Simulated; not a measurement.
# LaCoSi (P4/nmm): equation of state

The task here is to estimate one member of a computed series from the others.

Computed with an electronic-structure code (DFT PBE, scalar-relativistic, plane waves, PAW, unless a step's input says otherwise).

## Starting point

It takes space group P4/nmm (No. 129, tetragonal). Conventional cell: a = 4.048 Å, b = 4.048 Å, c = 7.352 Å, α = 90.00°, β = 90.00°, γ = 90.00°. Around La (site symmetry 4mm) lie 4 Co at 3.04 Å and 5 Si at 3.07 to 3.43 Å. Co (site symmetry -4m2) is surrounded by 4 Si at 2.33 Å. Around Si (site symmetry 4mm) lie 4 Co at 2.33 Å and 4 La at 3.07 Å.

Coordinates:

```cif
data_structure
_symmetry_space_group_name_H-M 'P4/nmm:1'
_symmetry_Int_Tables_number 129
_cell_length_a 4.0480
_cell_length_b 4.0480
_cell_length_c 7.3520
_cell_angle_alpha 90.000
_cell_angle_beta 90.000
_cell_angle_gamma 90.000
_cell_volume 120.47
loop_
_atom_site_label
_atom_site_type_symbol
_atom_site_symmetry_multiplicity
_atom_site_Wyckoff_symbol
_atom_site_fract_x
_atom_site_fract_y
_atom_site_fract_z
_atom_site_occupancy
La1 La 2 c 0.00000 0.50000 0.30873 1
Co1 Co 2 a 0.00000 0.00000 0.00000 1
Si1 Si 2 c 0.00000 0.50000 0.84232 1
```

This cell comes from an earlier session at PBE: 20.079 Å³/atom at 0.02 GPa, on a 10×10×6 mesh.

Volume factors to run: 0.980, 1.020, 0.960, 1.040.

Set-up of the first run:

The input, input.yaml:

```yaml
crystal:
  lattice:
    - [4.0208471255, 0.0, 0.0]
    - [0.0, 4.0208471255, 0.0]
    - [0.0, 0.0, 7.302657214]
  atoms:
    - { symbol: La, position: [0.0, 0.5, 0.3087252903] }
    - { symbol: La, position: [0.5, 0.0, 0.6912747097] }
    - { symbol: Co, position: [0.0, 0.0, 0.0], spin: 0.45 }
    - { symbol: Co, position: [0.5, 0.5, 0.0], spin: 0.45 }
    - { symbol: Si, position: [0.0, 0.5, 0.8423214474] }
    - { symbol: Si, position: [0.5, 0.0, 0.1576785526] }
basis:
  ecutwfc: 420
  ecutrho_ratio: 4
kpoints:
  mp_grid: { grid: [10, 10, 6] }
hamiltonian:
  xc: pbe
scf:
  occupations: { method: gaussian, width: 0.05 }
output:
  forces: true
  stress: true
  eigenvalues: true
  populations: true
magnetization:
  spin_polarized: true
relax:
  f_tol: 0.01
  max_steps: 40
  cell: { stress_tol: 0.1, fix: [volume] }
```

The run is started by

```
dft run input.yaml --threads 4 --pin off --max-ram 10240MiB --backend cpu --events-out ev --progress --plain --runs-dir out
```

Among the steps run: At 0.980 of the relaxed volume; Volume × 1.020; At 0.960 of the relaxed volume; Volume × 1.040.

One table of the session follows, with a row left open; its other results are not shown here.

It belongs to the step «Energy and pressure against volume». 

| volume (Å³/atom) | energy (meV/atom) | pressure (GPa) | moment of atom 3 (μB) |
| --- | --- | --- | --- |
| 19.276 | 5.16 | 2.26 | 0.40 |
| 19.677 | ? | ? | ? |
| 20.079 | 0.00 | 0.02 | 0.41 |
| 20.480 | 1.02 | -0.82 | 0.41 |
| 20.882 | 3.77 | -1.45 | 0.42 |

**Question.** Estimate the row for volume (Å³/atom) = 19.677.

Worked estimate for «energy (meV/atom)». A straight line through the neighbours (19.276, 5.16) and (20.079, 0.00) gives 5.16 + (0.00 − 5.16) × (19.677 − 19.276) / (20.079 − 19.276) = 2.58; a parabola fitted to 3 rows on both sides gives 1.38.

As computed: energy (meV/atom): 1.17; pressure (GPa): 0.99; moment of atom 3 (μB): 0.40. In «energy (meV/atom)» the line misses by +1.41 and the parabola by +0.21.

To keep in mind: Warnings in the runs' records: stability check not made.

Cost: 5 of the runs behind this (inputs of 6 atoms) needed 2 to 4.3 min of wall time each (median 3.9 min), on 4 threads of Arm Neoverse N1. The hosts were shared, so the times are rough. The program was a development build.
